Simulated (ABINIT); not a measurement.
# PrBi: single point with PBE

Crystal: PrBi.

```
Bi Pr
1.0
     0.00000    3.22400    3.22400
     3.22400    0.00000    3.22400
     3.22400    3.22400    0.00000
Bi Pr
1 1
Cartesian
  3.2240 3.2240 3.2240
  0.0000 0.0000 0.0000
```

```yaml
Program: ABINIT 10.8.3 (patched build)
Task: single point
Functional: PBE
Potentials_or_basis: JTH PAW PBE v2.0
Cutoff: 680 eV
k_mesh: 6 × 6 × 6
Occupations: fermi-dirac, width 0.05 eV
Spin: collinear spin, ferromagnetic start
Starting_moments: "[0.0, 2.0] μB"
```

```json
{
 "Pressure": "2.1 GPa",
 "Band gap on the k mesh": "none (metal or under the smearing width)",
 "Net moment": "2.03 μB per cell",
 "Site moments": "Bi -0.05; Pr +2.04 μB",
 "Valence electrons inside the program's atomic spheres": "Bi 12.34; Pr 10.12"
}
```

Levels at points of the mesh, in eV from the Fermi level:
Spin up:
```tsv
k point	band 11	band 12	band 13	band 14	band 15	band 16	band 17	band 18	band 19	band 20
(0.00, 0.00, 0.00)	-0.18	-0.18	-0.18	-0.01	-0.01	-0.01	0.67	1.31	1.31	1.31
(0.50, 0.00, 0.00)	-3.45	-1.57	-1.57	-0.11	-0.11	0.00	0.47	0.56	0.56	0.81
(0.50, 0.50, 0.00)	-1.78	-0.64	-0.64	-0.19	-0.11	0.23	0.23	0.51	0.84	1.02
```
Spin down:
| k point | band 9 | band 10 | band 11 | band 12 | band 13 | band 14 | band 15 | band 16 | band 17 | band 18 |
| --- | --- | --- | --- | --- | --- | --- | --- | --- | --- | --- |
| (0.00, 0.00, 0.00) | -17.21 | -10.61 | 0.23 | 0.23 | 0.23 | 1.30 | 1.60 | 1.60 | 1.60 | 2.02 |
| (0.50, 0.00, 0.00) | -17.16 | -9.48 | -3.38 | -1.52 | -1.52 | 1.25 | 1.45 | 1.45 | 1.53 | 1.85 |
| (0.50, 0.50, 0.00) | -17.29 | -10.08 | -1.71 | -0.25 | -0.25 | 0.03 | 1.38 | 1.53 | 1.54 | 1.54 |

It took 3.3 min on 1 thread of Arm Neoverse V2, with other jobs on the host, peak memory 0.25 GiB.

Caveat: the magnetic or orbital state may not be the lowest; spin-orbit coupling is left out, which moves the levels of the heavy elements; without U or exact exchange the f levels are misplaced, which can close gaps and shift moments and volumes. The state reached can hang on the start; a lower one may exist.
